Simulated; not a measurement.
# LaHg: how the settings move a relaxation

Aim: see which settings change the result for LaHg, by how much, and at what cost.

Method: reference: DFT, r2SCAN, PAW with the program's default frozen-core files, scalar-relativistic; relaxation of cell and atoms.

### Step 1. Starting point

Symmetry: Pm-3m, No. 221, cubic system. Conventional cell: a = 3.864 Å, b = 3.864 Å, c = 3.864 Å, α = 90.00°, β = 90.00°, γ = 90.00°. La (site symmetry m-3m) is surrounded by 8 Hg at 3.35 Å. Around Hg (site symmetry m-3m) lie 8 La at 3.35 Å.

Coordinates:

```cif
data_structure
_symmetry_space_group_name_H-M 'Pm-3m'
_symmetry_Int_Tables_number 221
_cell_length_a 3.8640
_cell_length_b 3.8640
_cell_length_c 3.8640
_cell_angle_alpha 90.000
_cell_angle_beta 90.000
_cell_angle_gamma 90.000
_cell_volume 57.69
loop_
_atom_site_label
_atom_site_type_symbol
_atom_site_symmetry_multiplicity
_atom_site_Wyckoff_symbol
_atom_site_fract_x
_atom_site_fract_y
_atom_site_fract_z
_atom_site_occupancy
La1 La 1 b 0.50000 0.50000 0.50000 1
Hg1 Hg 1 a 0.00000 0.00000 0.00000 1
```

### Step 2. Baseline

Input file input.yaml:

```yaml
crystal:
  lattice:
    - [3.864, 0.0, 0.0]
    - [0.0, 3.864, 0.0]
    - [0.0, 0.0, 3.864]
  atoms:
    - { symbol: La, position: [0.5, 0.5, 0.5] }
    - { symbol: Hg, position: [0.0, 0.0, 0.0] }
kpoints:
  mp_grid: { grid: [10, 10, 10] }
scf:
  occupations: { method: fermi_dirac, width: 0.05 }
hamiltonian:
  xc: r2scan
  pseudopotentials: { kind: paw }
relax:
  f_tol: 0.002
  max_steps: 80
  cell: {}
output:
  forces: true
  stress: true
  write_density: true
  write_potential: true
  elf: true
  volumetric_format: npy
```

Command:

```
> dft run input.yaml --threads 1 --pin off --max-ram 3072MiB --backend cpu --events-out ev --progress --plain --runs-dir out
```

From the output:

```text
[...]
Basis set: ecut = 500 eV, 1419 PW (Γ), exchange–correlation on 120×120×120 points (64 copies of the dense FFT grid, shifted against one another)
[...]
k-points: 56 of 1000
[...]
SCF iter   1: F=—  HF=-20093.605266 eV  |F-HF|=—  |Δ(HF+E_count)|=         —  Δρ=9.24e-3  dr2=1.13e-1  dr2_τ=6.02e-3  ethr=1.77e-3  ⟨swp⟩=4.9  Hψ=4365  notcnv=0
preconditioner: auto → Kerker (q_TF=auto, 2.460 Å⁻¹)  [metal: Δε(μ)=0.026 eV  Ē_g=11.020 eV  σ=0.050 eV  W_gap=0.13  n_scr=18 (ndim 8)  ℏωp=22.4 eV  f_vac=0.000  D(μ)=2.78/eV (n_scr^D=26)]
SCF iter   2: F=—  HF=-20093.653941 eV  |F-HF|=—  |Δ(HF+E_count)|=   4.87e-2  Δρ=5.38e-3  dr2=4.59e-2  dr2_τ=7.39e-4  ethr=3.64e-4  ⟨swp⟩=3.9  Hψ=2576  notcnv=0
[...]
relax step   1: F+E_penalty+E_count = -20093.64576248 eV  Δ(F+E_penalty+E_count) = +0.000e0 eV  max|allowed force component| = 2.531e-30 eV/Å  Δτ_max = 0.0000 Å  P = +1.627 GPa  Ω = 57.691 Å³  (7 SCF iters, dr2 threshold 1.00e-7 eV, accepted)
[...]
Basis set: ecut = 500 eV, 1503 PW (Γ), exchange–correlation on 120×120×120 points (64 copies of the dense FFT grid, shifted against one another)
[...]
relax step   2: F+E_penalty+E_count = -20093.65195050 eV  Δ(F+E_penalty+E_count) = -6.188e-3 eV  max|allowed force component| = 2.514e-30 eV/Å  Δτ_max = 0.0000 Å  P = -0.589 GPa  Ω = 59.967 Å³  energy of the carried Pulay correction = -6.555e-4 eV  (6 SCF iter
[...]
relax step   3: F+E_penalty+E_count = -20093.65333335 eV  Δ(F+E_penalty+E_count) = -1.383e-3 eV  max|allowed force component| = 8.546e-31 eV/Å  Δτ_max = 0.0000 Å  P = -0.027 GPa  Ω = 59.345 Å³  energy of the carried Pulay correction = -4.788e-4 eV  (5 SCF iter
[...]
SCF iter   5: F=—  HF=-20093.653821 eV  |F-HF|=—  |Δ(HF+E_count)|=   3.54e-9  Δρ=3.55e-7  dr2=5.28e-11  dr2_τ=8.97e-12  ethr=5.87e-12  ⟨swp⟩=2.0  Hψ=1741  notcnv=0
SCF iter   6: F=-20093.653821 eV  HF=-20093.653821 eV  |F-HF|=3.64e-12  |Δ(HF+E_count)|=  1.31e-10  Δρ=1.20e-7  dr2=9.34e-12  dr2_τ=1.36e-12  ethr=1.00e-12  ⟨swp⟩=6.0  Hψ=5177  notcnv=0
[...]
relax step   4: F+E_penalty+E_count = -20093.65382119 eV  Δ(F+E_penalty+E_count) = -4.878e-4 eV  max|allowed force component| = 9.696e-31 eV/Å  Δτ_max = 0.0000 Å  P = -0.024 GPa  Ω = 59.345 Å³  stress off target by 2.42e-2 GPa  SCF on the basis re-selected at 
[...]
SCF converged after 6 iterations
Free energy (F): -20093.653821 eV
[...]
E sigma→0 (E₀):  -20093.641935 eV
[...]
Fermi energy:    13.282162 eV
[...]
  P = ⅓ Tr σ = -0.0242 GPa (-0.242 kbar)
[...]
--- Relaxed structure (3 steps of the walk, 3 accepted, 1 SCFs on fresh bases) ---
[...]
```

Run time: 38 s. Hardware: 1 thread of Arm Neoverse V1, shared host; peak memory 0.51 GiB.

### Step 3. Variant: mp_grid.grid [12, 12, 12], xc revpbe

input.yaml: that of step 2 with these lines changed.

```diff
@@ -9,3 +9,3 @@
 kpoints:
-  mp_grid: { grid: [10, 10, 10] }
+  mp_grid: { grid: [12, 12, 12] }
 scf:
@@ -13,3 +13,3 @@
 hamiltonian:
-  xc: r2scan
+  xc: revpbe
   pseudopotentials: { kind: paw }
@@ -22,5 +22 @@
   stress: true
-  write_density: true
-  write_potential: true
-  elf: true
-  volumetric_format: npy
```

Command:

```
> dft run input.yaml --threads 1 --pin off --max-ram 3072MiB --backend cpu --events-out ev --progress --plain --runs-dir out
```

Standard output:

```text
Engine: dft
Pseudopotentials: kind: paw
Pseudopotential: La, paw, valence charge 11, recommended cutoff 420 eV (normal), La.paw
Pseudopotential: Hg, paw, valence charge 20, recommended cutoff 420 eV (normal), Hg.paw
Functional definition: revPBE
  parameter kappa = 1.245
  parameter beta = 0.06672455060314922
  exchange = pbe_x(kappa = kappa, mu = beta*pi^2/3)
  correlation = pbe_c(beta = beta)
Crystal: 2 atoms, lattice volume = 57.691 Å³
Basis set: ecut = 420 eV, 1141 PW (Γ), exchange–correlation on 54×54×54 points (8 copies of the dense FFT grid, shifted against one another)
Bands: 20, of which v1, the nominal top of the filled ones, is band 16 counted from 1 (15 counted from 0)
Symmetry: 48 space group operations
Space group: Pm-3m (ITA 221), of the structure as read, at distance tolerance 3.9e-5 Å
k-points: 84 of 1728
Non-local potential: La, projectors of the file, l = 0: 3, l = 1: 2, l = 2: 2, l = 3: 3
Non-local potential: Hg, projectors of the file, l = 0: 3, l = 1: 2, l = 2: 2, l = 3: 1
PAW form: soft (Blöchl's): semilocal exchange-correlation on the pseudo side does not see the compensation charge
PAW frozen core: La, regenerated for the run's functional, and the local potential with it (the file was generated under x = pbe(κ = 0.804, μ = 0.2195149727645171), c = pbe(β = 0.06672455060314922))
PAW frozen core: Hg, regenerated for the run's functional, and the local potential with it (the file was generated under x = pbe(κ = 0.804, μ = 0.2195149727645171), c = pbe(β = 0.06672455060314922))
PAW one-centre angular grid: La, 590 points (default); XC on 64 Gauss nodes
PAW one-centre angular grid: Hg, 590 points (default); XC on 64 Gauss nodes
Initial density: superposition of atomic densities (neutral atoms: chi_scale 0, normalization atom), corrected by the library's trained network
Initial wavefunctions: pseudopotential atomic-orbital guess
Functional: x = revpbe(κ = 1.245, μ = 0.2195149727645171), c = pbe(β = 0.06672455060314922)
SCF iter   1: F=—  HF=-20081.758144 eV  |F-HF|=—  |Δ(HF+E_count)|=         —  Δρ=1.80e-3  dr2=2.45e-3  ethr=1.77e-3  ⟨swp⟩=4.3  Hψ=6646  notcnv=0
preconditioner: auto → Kerker (q_TF=auto, 2.460 Å⁻¹)  [metal: Δε(μ)=0.018 eV  Ē_g=10.046 eV  σ=0.050 eV  W_gap=0.09  n_scr=18 (ndim 8)  ℏωp=22.4 eV  f_vac=0.000  D(μ)=3.20/eV (n_scr^D=26)]
SCF iter   2: F=—  HF=-20081.757763 eV  |F-HF|=—  |Δ(HF+E_count)|=   3.81e-4  Δρ=9.03e-4  dr2=6.52e-4  ethr=7.90e-6  ⟨swp⟩=2.7  Hψ=3977  notcnv=0
SCF iter   3: F=—  HF=-20081.757803 eV  |F-HF|=—  |Δ(HF+E_count)|=   4.02e-5  Δρ=2.68e-4  dr2=4.39e-5  ethr=2.10e-6  ⟨swp⟩=2.0  Hψ=2458  notcnv=0
SCF iter   4: F=—  HF=-20081.757772 eV  |F-HF|=—  |Δ(HF+E_count)|=   3.17e-5  Δρ=4.87e-5  dr2=1.36e-6  ethr=1.42e-7  ⟨swp⟩=2.3  Hψ=2942  notcnv=0
iter 5 did not close the SCF: its close was put off for the readings that it lacked (scf_convergence_deferred on its scf_iter line)
SCF iter   5: F=-20081.757772 eV  HF=-20081.757772 eV  |F-HF|=1.28e-9  |Δ(HF+E_count)|=   4.78e-7  Δρ=1.28e-5  dr2=8.06e-8  ethr=4.40e-9  ⟨swp⟩=2.2  Hψ=3006  notcnv=0
SCF iter   6: F=-20081.757772 eV  HF=-20081.757772 eV  |F-HF|=4.00e-11  |Δ(HF+E_count)|=   2.68e-8  Δρ=2.02e-6  dr2=2.56e-9  ethr=2.60e-10  ⟨swp⟩=3.5  Hψ=6601  notcnv=0
SCF 1 converged in 6 iterations: F = -20081.757772 eV  dr2 = 2.56e-9
relax step   1: F+E_penalty+E_count = -20081.75777215 eV  Δ(F+E_penalty+E_count) = +0.000e0 eV  max|allowed force component| = 4.273e-31 eV/Å  Δτ_max = 0.0000 Å  P = +3.516 GPa  Ω = 57.691 Å³  (6 SCF iters, dr2 threshold 1.00e-7 eV, accepted)
Crystal: 2 atoms, lattice volume = 62.684 Å³
Basis set: ecut = 420 eV, 1237 PW (Γ), exchange–correlation on 54×54×54 points (8 copies of the dense FFT grid, shifted against one another)
Initial density: handed on by an earlier stage of this run
Initial wavefunctions: those handed on with the density
iter 1 solved again at ethr=2.92e-4 eV; its pass at ethr=3.10e-3 eV (dr2=9.04e-2 eV) is discarded
SCF iter   1: F=—  HF=-20081.825128 eV  |F-HF|=—  |Δ(HF+E_count)|=         —  Δρ=7.68e-3  dr2=9.41e-2  ethr=2.92e-4  ⟨swp⟩=1.3  Hψ=12241  notcnv=0
preconditioner: auto → Kerker (q_TF=auto, 2.426 Å⁻¹)  [metal: Δε(μ)=0.011 eV  Ē_g=10.050 eV  σ=0.050 eV  W_gap=0.05  n_scr=18 (ndim 8)  ℏωp=21.5 eV  f_vac=0.000  D(μ)=3.48/eV (n_scr^D=32)]
SCF iter   2: F=—  HF=-20081.803605 eV  |F-HF|=—  |Δ(HF+E_count)|=   2.15e-2  Δρ=3.76e-3  dr2=2.45e-2  ethr=2.92e-4  ⟨swp⟩=2.7  Hψ=2791  notcnv=0
SCF iter   3: F=—  HF=-20081.796248 eV  |F-HF|=—  |Δ(HF+E_count)|=   7.36e-3  Δρ=1.08e-3  dr2=1.28e-3  ethr=7.91e-5  ⟨swp⟩=2.2  Hψ=3242  notcnv=0
SCF iter   4: F=—  HF=-20081.795984 eV  |F-HF|=—  |Δ(HF+E_count)|=   2.65e-4  Δρ=2.39e-4  dr2=2.35e-5  ethr=4.12e-6  ⟨swp⟩=2.1  Hψ=2795  notcnv=0
SCF iter   5: F=—  HF=-20081.795947 eV  |F-HF|=—  |Δ(HF+E_count)|=   3.64e-5  Δρ=6.29e-5  dr2=2.18e-6  ethr=7.59e-8  ⟨swp⟩=2.1  Hψ=2949  notcnv=0
SCF iter   6: F=-20081.795948 eV  HF=-20081.795947 eV  |F-HF|=3.78e-8  |Δ(HF+E_count)|=   3.12e-7  Δρ=1.62e-5  dr2=1.22e-7  ethr=6.45e-10  ⟨swp⟩=4.3  Hψ=7964  notcnv=0
SCF 2 converged in 6 iterations: F = -20081.795948 eV  dr2 = 1.22e-7
relax step   2: F+E_penalty+E_count = -20081.79594751 eV  Δ(F+E_penalty+E_count) = -3.818e-2 eV  max|allowed force component| = 4.602e-31 eV/Å  Δτ_max = 0.0000 Å  P = -0.707 GPa  Ω = 62.684 Å³  energy of the carried Pulay correction = -7.531e-4 eV  (6 SCF iters, dr2 threshold 2.00e-7 eV, accepted)
Crystal: 2 atoms, lattice volume = 61.788 Å³
Basis set: ecut = 420 eV, 1213 PW (Γ), exchange–correlation on 54×54×54 points (8 copies of the dense FFT grid, shifted against one another)
iter 1 solved again at ethr=8.28e-6 eV; its pass at ethr=3.10e-3 eV (dr2=2.57e-3 eV) is discarded
SCF iter   1: F=—  HF=-20081.799141 eV  |F-HF|=—  |Δ(HF+E_count)|=         —  Δρ=1.31e-3  dr2=2.62e-3  ethr=8.28e-6  ⟨swp⟩=1.8  Hψ=11742  notcnv=0
preconditioner: auto → Kerker (q_TF=auto, 2.432 Å⁻¹)  [metal: Δε(μ)=0.012 eV  Ē_g=9.785 eV  σ=0.050 eV  W_gap=0.06  n_scr=18 (ndim 8)  ℏωp=21.6 eV  f_vac=0.000  D(μ)=3.51/eV (n_scr^D=32)]
SCF iter   2: F=—  HF=-20081.798545 eV  |F-HF|=—  |Δ(HF+E_count)|=   5.96e-4  Δρ=6.25e-4  dr2=6.57e-4  ethr=8.28e-6  ⟨swp⟩=2.3  Hψ=2337  notcnv=0
SCF iter   3: F=—  HF=-20081.798352 eV  |F-HF|=—  |Δ(HF+E_count)|=   1.93e-4  Δρ=1.89e-4  dr2=3.65e-5  ethr=2.12e-6  ⟨swp⟩=2.0  Hψ=2320  notcnv=0
SCF iter   4: F=—  HF=-20081.798301 eV  |F-HF|=—  |Δ(HF+E_count)|=   5.07e-5  Δρ=3.44e-5  dr2=5.00e-7  ethr=1.18e-7  ⟨swp⟩=2.3  Hψ=2739  notcnv=0
SCF iter   5: F=-20081.798302 eV  HF=-20081.798302 eV  |F-HF|=1.36e-8  |Δ(HF+E_count)|=   2.74e-7  Δρ=7.63e-6  dr2=2.55e-8  ethr=6.45e-10  ⟨swp⟩=5.4  Hψ=6948  notcnv=0
SCF 3 converged in 5 iterations: F = -20081.798302 eV  dr2 = 2.55e-8
relax step   3: F+E_penalty+E_count = -20081.79830174 eV  Δ(F+E_penalty+E_count) = -2.354e-3 eV  max|allowed force component| = 3.287e-31 eV/Å  Δτ_max = 0.0000 Å  P = -0.080 GPa  Ω = 61.788 Å³  energy of the carried Pulay correction = -6.227e-4 eV  (5 SCF iters, dr2 threshold 2.00e-7 eV, accepted)
Crystal: 2 atoms, lattice volume = 61.676 Å³
iter 1 solved again at ethr=1.03e-7 eV; its pass at ethr=3.10e-3 eV (dr2=3.18e-5 eV) is discarded
SCF iter   1: F=—  HF=-20081.798393 eV  |F-HF|=—  |Δ(HF+E_count)|=         —  Δρ=1.69e-4  dr2=4.36e-5  ethr=1.03e-7  ⟨swp⟩=2.1  Hψ=11497  notcnv=0
preconditioner: auto → Kerker (q_TF=auto, 2.433 Å⁻¹)  [metal: Δε(μ)=0.008 eV  Ē_g=9.829 eV  σ=0.050 eV  W_gap=0.04  n_scr=18 (ndim 8)  ℏωp=21.7 eV  f_vac=0.000  D(μ)=3.51/eV (n_scr^D=32)]
SCF iter   2: F=—  HF=-20081.798348 eV  |F-HF|=—  |Δ(HF+E_count)|=   4.50e-5  Δρ=8.03e-5  dr2=1.10e-5  ethr=1.03e-7  ⟨swp⟩=2.0  Hψ=2243  notcnv=0
SCF iter   3: F=—  HF=-20081.798346 eV  |F-HF|=—  |Δ(HF+E_count)|=   2.21e-6  Δρ=2.52e-5  dr2=6.11e-7  ethr=3.53e-8  ⟨swp⟩=2.0  Hψ=2305  notcnv=0
SCF iter   4: F=-20081.798346 eV  HF=-20081.798346 eV  |F-HF|=4.49e-9  |Δ(HF+E_count)|=   1.20e-7  Δρ=4.59e-6  dr2=8.52e-9  ethr=5.17e-11  ⟨swp⟩=4.2  Hψ=8324  notcnv=0
SCF 4 converged in 4 iterations: F = -20081.798346 eV  dr2 = 8.52e-9
relax step   4: F+E_penalty+E_count = -20081.79834563 eV  Δ(F+E_penalty+E_count) = -4.388e-5 eV  max|allowed force component| = 1.578e-30 eV/Å  Δτ_max = 0.0000 Å  P = +0.002 GPa  Ω = 61.676 Å³  energy of the carried Pulay correction = -6.061e-4 eV  (4 SCF iters, dr2 threshold 1.60e-8 eV, accepted)
Initial wavefunctions: pseudopotential atomic-orbital guess (no wavefunctions were taken with the density)
iter 1 solved again at ethr=2.56e-8 eV; its pass at ethr=3.10e-3 eV (dr2=7.94e-6 eV) is discarded
SCF iter   1: F=—  HF=-20081.798346 eV  |F-HF|=—  |Δ(HF+E_count)|=         —  Δρ=3.41e-4  dr2=2.57e-6  ethr=2.56e-8  ⟨swp⟩=3.3  Hψ=12033  notcnv=0
preconditioner: auto → Kerker (q_TF=auto, 2.433 Å⁻¹)  [metal: Δε(μ)=0.008 eV  Ē_g=9.833 eV  σ=0.050 eV  W_gap=0.04  n_scr=18 (ndim 8)  ℏωp=21.7 eV  f_vac=0.000  D(μ)=3.52/eV (n_scr^D=32)]
SCF iter   2: F=—  HF=-20081.798763 eV  |F-HF|=—  |Δ(HF+E_count)|=   4.17e-4  Δρ=1.73e-4  dr2=6.46e-7  ethr=8.30e-9  ⟨swp⟩=2.2  Hψ=2951  notcnv=0
SCF iter   3: F=—  HF=-20081.798904 eV  |F-HF|=—  |Δ(HF+E_count)|=   1.41e-4  Δρ=8.10e-6  dr2=2.87e-9  ethr=2.08e-9  ⟨swp⟩=3.0  Hψ=3038  notcnv=0
SCF iter   4: F=—  HF=-20081.798905 eV  |F-HF|=—  |Δ(HF+E_count)|=   2.37e-7  Δρ=9.68e-7  dr2=1.29e-10  ethr=9.25e-12  ⟨swp⟩=2.4  Hψ=2802  notcnv=0
SCF iter   5: F=-20081.798905 eV  HF=-20081.798905 eV  |F-HF|=3.64e-12  |Δ(HF+E_count)|=   2.41e-9  Δρ=1.14e-7  dr2=5.54e-12  ethr=1.00e-12  ⟨swp⟩=5.9  Hψ=8074  notcnv=0
SCF 5 converged in 5 iterations: F = -20081.798905 eV  dr2 = 5.54e-12
relax step   5: F+E_penalty+E_count = -20081.79890458 eV  Δ(F+E_penalty+E_count) = -5.590e-4 eV  max|allowed force component| = 2.671e-30 eV/Å  Δτ_max = 0.0000 Å  P = -0.001 GPa  Ω = 61.676 Å³  stress off target by 8.46e-4 GPa  SCF on the basis re-selected at this cell (its energy is not comparable with the rows above)  (5 SCF iters)
basis re-selected at this cell: Δ(F+E_penalty+E_count) = -5.590e-4 eV, ΔP = -0.003 GPa vs the last step (what re-selecting the basis moved, of the pressure what is left beyond the Pulay correction that the steps carried, after the strain that the cell walked since its last selection, with what the two solves' SCF thresholds leave and, on support functions, any second-order correction that the steps lacked; it is no measure of the basis error at this ecutwfc). This SCF's stress stands 8.46e-4 GPa from its target on what of the cell is left free (relax.cell.stress_tol is 5.00e-2 GPa) and its largest allowed force component is 2.67e-30 eV/Å (relax.f_tol is 2.00e-3 eV/Å): within both
SCF converged after 5 iterations
Free energy (F): -20081.798905 eV
Harris-Foulkes:  -20081.798905 eV  (|F-HF|=3.64e-12)
Internal energy: -20081.771226 eV  (E = F + TS)
E sigma→0 (E₀):  -20081.785065 eV
Entropy (-TS):   -0.027679 eV (-13.839 meV/atom)
Fermi energy:    12.672512 eV
--- Per-component energies (eV) ---
  E_band       = -471.520029
  E_kinetic    = 794.810178
  E_local      = -3416.531219  (includes V_loc(G=0)·N_el)
  E_nonlocal   = 164.631624
  E_hartree    = 1449.279890
  E_xc         = -360.410506
  E_vxc        = -410.061496  (∫ρ·V_xc dr)
  E_paw        = -15376.712687  (= ΣΔE_a)
  E_vpaw       = -502.929865  (= ΣTr[D̂ρ^β])
  E_aug_tail   = 0.000947  (compensation charges beyond the density's cutoff)
  E_ewald      = -3336.757813
  E_core_change = -0.081640  (= ΣΔE_core)
  E_smearing   = -0.027679  (= −TS)
  E_closure    = -0.000000  (closes the sum)
  Σ components = -20081.798905   (vs F -20081.798905, Δ=0.00e0)
--- Forces (eV/Å), atoms counted from 1 ---
  atom   1  La     0.00000000     0.00000000     0.00000000
  atom   2  Hg     0.00000000    -0.00000000    -0.00000000
  max |Σ_I F_I| component: 5.18e-30 eV/Å
--- Stress (GPa, compression-positive) ---
       -0.000846      -0.000000       0.000000
       -0.000000      -0.000846       0.000000
        0.000000       0.000000      -0.000846
  P = ⅓ Tr σ = -0.0008 GPa (-0.008 kbar)
--- Relaxed structure (4 steps of the walk, 4 accepted, 1 SCFs on fresh bases) ---
  F+E_penalty+E_count = -20081.79890458 eV   max|allowed force component| = 2.671e-30 eV/Å   (the final SCF, on the basis selected at the relaxed cell)
  cell:  # Å, volume = 61.6760 Å³
    - [3.95098464417229, 5.135813185032628e-34, -7.0617431294198645e-34]
    - [5.135813185032628e-34, 3.9509846441722907, 0.0]
    - [3.2098832406453924e-34, 0.0, 3.9509846441722907]
  atoms:
    - { symbol: La, position: [0.5, 0.5, 0.5] }
    - { symbol: Hg, position: [6.935538516181267e-49, 5.451568003812445e-36, 4.153575621953148e-36] }
```

Run time: 26 s. Hardware: 1 thread of Arm Neoverse V1, shared host; peak memory 0.4 GiB.

A change of functional puts the total energy on another scale; the final volume goes from 59.35 to 61.68 Å³. The k-point mesh changed too.

### Step 4. Side by side

```
                                    run     ending   energy change  pressure (GPa)  gap (eV)  force (eV/Å)  cycles  time
                              reference  converged               -             0.0      0.00          0.00      24  38 s
1: mp_grid.grid [12, 12, 12], xc revpbe  converged  not comparable             0.0      0.00          0.00      26  26 s
```

Times don't compare one to one where runs were asked for different outputs or read a saved state (see the inputs); cycles may leave out searches for a lower state.

After a change of functional the difference of the totals has no physical meaning; the final volume goes from 59.35 to 61.68 Å³. The k-point mesh changed too.
